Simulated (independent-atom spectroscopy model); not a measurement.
Peak areas are calculated for a homogeneous solid (computed cross sections, dipole angular factors, TPP-2M paths, tabulated binding energies of the elements, no chemical shifts). The TPP-2M gap parameter is set to 0, which shortens the paths if the solid is an insulator. The tabulated P 2p energy lies about 5 eV above that of elemental phosphorus, near the values of phosphates. At this photon energy non-dipole terms are ignored and TPP-2M is extrapolated. Listed are full shells bound by more than 14 eV, with kinetic energy above 150 eV and area above 1 % of the strongest (a doublet is listed only if both partners pass the cuts on binding and kinetic energy, and then whole if its stronger partner passes 1 %); Auger lines and the 2s levels of N, O and F are left out, and shallow levels are bands in real solids. Conditions: photon energy 2984.3 eV, 54.7° between source and analyser; density 7.308 g/cm³.

Task: Every element of the compound shows at least one peak. Which elements are present, and in what ratio?

```csv
binding energy (eV),relative intensity
24.1,2.9
30.8,1.6
49.3,1.6
135.3,1.4
136.2,0.73
160.0,40.6
189.3,4.1
308.2,21.1
343.5,10.6
432.4,8.6
1351.0,100.0
1392.0,70.0
1741.0,50.9
1923.0,21.5
2128.0,12.8
2145.5,27.8
```

In this model the signal per atom, relative to the largest, is 1.00 for the peak at 1351.0, 0.278 for the peak at 2145.5.

Result: HoP. Assignments: 24.1 Ho 5p3/2, 30.8 Ho 5p1/2, 49.3 Ho 5s, 135.3 P 2p3/2, 136.2 P 2p1/2, 160.0 Ho 4d, 189.3 P 2s, 308.2 Ho 4p3/2, 343.5 Ho 4p1/2, 432.4 Ho 4s, 1351.0 Ho 3d5/2, 1392.0 Ho 3d3/2, 1741.0 Ho 3p3/2, 1923.0 Ho 3p1/2, 2128.0 Ho 3s, 2145.5 P 1s. Intensity over signal per atom gives Ho 100.0/1.00 ≈ 100, P 27.8/0.278 ≈ 100, in the ratio 1 : 1.
